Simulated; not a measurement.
LaP under changes of volume

One of the cells (27.339 Å³/atom); the others are scaled copies at fixed shape and fractional positions:

```
La P
1.0
     0.00000    3.01250    3.01250
     3.01250    0.00000    3.01250
     3.01250    3.01250    0.00000
La P
1 1
Direct
  0.00000 0.00000 0.00000
  0.50000 0.50000 0.50000
```

* Program: an electronic-structure code
* Functional: r2SCAN
* Potentials or basis: built-in PAW
* Cutoff: 500 eV (not typed: the program's choice for these potentials)
* k mesh: 8 × 8 × 8
* Occupations: fermi-dirac, width 0.05 eV
* Spin: no spin polarisation

| volume (Å³/atom) | energy over the lowest point (meV/atom) | pressure (GPa) |
| --- | --- | --- |
| 25.699 | 50.92 | 7.6 |
| 26.245 | 28.48 | 5.5 |
| 26.792 | 12.93 | 3.6 |
| 27.339 | 3.63 | 1.9 |
| 27.886 | 0.00 | 0.3 |
| 28.432 | 1.54 | -1.2 |
| 28.979 | ? | ? |

Q: What does the run at 28.979 Å³/atom give?

A: Energy over the lowest point 7.75 meV/atom; pressure -2.5 GPa.

Worked out: A Birch-Murnaghan fit of order 3 (a polynomial in V^(-2/3)) to the other rows has its minimum at 27.99 Å³/atom with B0 = V·E''(V) = 76 GPa and B' = 4.0. It gives 7.74 meV/atom at 28.979 Å³/atom, against the run's 7.75, and -dE/dV = -2.5 GPa, against -2.5.

Energies are extrapolated to zero smearing.

Caveats: the magnetic or orbital state may not be the lowest; the PAW data sets come from PBE, with cores solved anew for the run's functional, which leaves a small shift of forces and pressure.

Cost: 7 timed runs behind this (r2SCAN single point; inputs of 2 atoms) needed 3.9 to 5.4 s of wall time each (median 4.7 s), on one thread of Intel Xeon at 2.3 GHz. Launch command: `dft run input.yaml --threads 1 --pin off --max-ram 3584MiB --backend cpu --events-out ev --progress --plain --runs-dir out`. The hosts were shared, so the times are rough. The program was a development build.
